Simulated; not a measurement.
## A strain series on Li₂Se (Fm-3m): biaxial in x and y, z held

Li₂Se (started from an entry of an open crystallographic database), relaxed with r2SCAN, then strained (biaxial in x and y, z held; changes of length per length, axes as in the cell below) with the atoms relaxed again within the symmetry that is left. The symmetry is Fm-3m (No. 225, cubic); a = 5.987 Å in the conventional setting, 17.88 Å³ an atom. Li has 4 Se at 2.59 Å; Se has 8 Li at 2.59 Å. (Simulation; spin polarisation is off.)

```xyz
3
Lattice="0.0000 2.9935 2.9935 2.9935 0.0000 2.9935 2.9935 2.9935 0.0000" Properties=species:S:1:pos:R:3 pbc="T T T"
Li    1.4967    1.4967    1.4967
Li    4.4902    4.4902    4.4902
Se    0.0000    0.0000    0.0000
```

Gaps are the least over each mesh (PBE 8×8×8, r2SCAN 8×8×8, HSE06 6×6×6 when unstrained) and the special points, which keep their unstrained names; stress is the change from the unstrained cell, compression positive.

```tsv
strain (%)	gap, PBE (eV)	gap, r2SCAN (eV)	gap, HSE06 (eV)	edges, HSE06	in-plane stress, r2SCAN (GPa)	energy rise, r2SCAN (meV/atom)
-2.37	2.870	3.376	3.712	Γ → X	+2.29	5.6
0.0	2.974	3.478	3.816	Γ → X	0.00	0.0
+3.79	2.871	3.365	3.706	Γ → X	-2.88	13.4
+5.01	2.844	3.335	3.676	Γ → X	-3.63	22.7
```

Between zero and the nearest strains the slope of the HSE06 gap against strain is +0.044 eV per percent for negative and -0.029 for positive strain; it falls either way, as happens when edge states split or other valleys take over.

The runs are scalar-relativistic, without spin-orbit coupling.

The meshes of the hybrids are coarse, so their gaps aren't converged to the digits shown.

Wall time of the runs with 3 atoms in the input: PBE single point (4 runs), 0.63 to 1.2 s each; r2SCAN single point (4 runs), 1.5 to 2.9 s each; HSE06 single point (4 runs), 29 to 51 s each. They ran on 4 threads of various Arm Neoverse and Intel Xeon processors. Launch command: `dft run input.yaml --threads 4 --pin off --max-ram 5529MiB --backend cpu --events-out ev --progress --plain --runs-dir out`. The times give a sense of scale, and aren't a controlled comparison. The hosts were shared with other jobs. The program was a development build.
